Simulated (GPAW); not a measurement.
Runs of GPAW 26.7.0 on ZnO (zincite). It takes space group P6_3mc (No. 186, hexagonal). The conventional cell has a = 3.249 Å, b = 3.249 Å, c = 5.206 Å, α = 90.00°, β = 90.00°, γ = 120.00°. Zn (site symmetry 3m) is surrounded by 4 O at 1.97 to 1.98 Å. O (site symmetry 3m) has 4 Zn at 1.97 to 1.98 Å as nearest neighbours. 

```csv
task,level,potentials or basis,cell,k mesh,optimizer,fmax,max steps,eigensolver,band path,gap on the mesh (eV),pressure (GPa),relaxed volume (Å³/atom),largest force (eV/Å)
relaxation of cell and atoms,revPBE,"the program's PAW data sets (release 1.2.1) made for this functional, pw",relaxed,6 × 6 × 3,BFGS,0.02 eV/Å,100,-,-,(c),-0.1,(b),0.01
relaxation of cell and atoms,TPSS,"GPAW PAW data sets (gpaw-data 1.2.1), pw",relaxed,6 × 6 × 3,BFGS,0.02 eV/Å,60,davidson,-,0.67,-0.1,(a),0.01
band structure,RPBE,"the program's PAW data sets (release 1.2.1) made for this functional, pw",as given,9 × 9 × 5,-,-,-,-,"GMKGALHA,LM,KH",0.90,10.6,-,0.08
relaxation of cell and atoms,revTPSS,"GPAW PAW data sets (gpaw-data 1.2.1), pw",relaxed to -1 GPa,6 × 6 × 3,BFGS,0.01 eV/Å,100,davidson,-,0.56,-1.1,-,0.01
```

Alike in all rows: no spin polarisation; cutoff (eV) 800; smearing fermi-dirac 0.05 eV.

**Question.** Estimate the missing entries.

**Answer.** (a) 12.23; (b) 12.71; (c) 0.77.

Caveats: the real-space grid changes only in steps as the cell moves (some runs); the PAW data sets were made with another functional, which shifts forces and pressure a little (some runs).

Runs at the PBE level aren't shown here.

Wall time of the runs with 4 atoms in the input: revPBE cell relaxation, 1.7 min; RPBE band structure, 2.5 min; revTPSS cell relaxation, 6.9 min; TPSS cell relaxation, 11 min. They ran on one thread of various Arm Neoverse and Intel Xeon processors. Each time covers all that its run computed. The hosts were shared, so the times are rough.
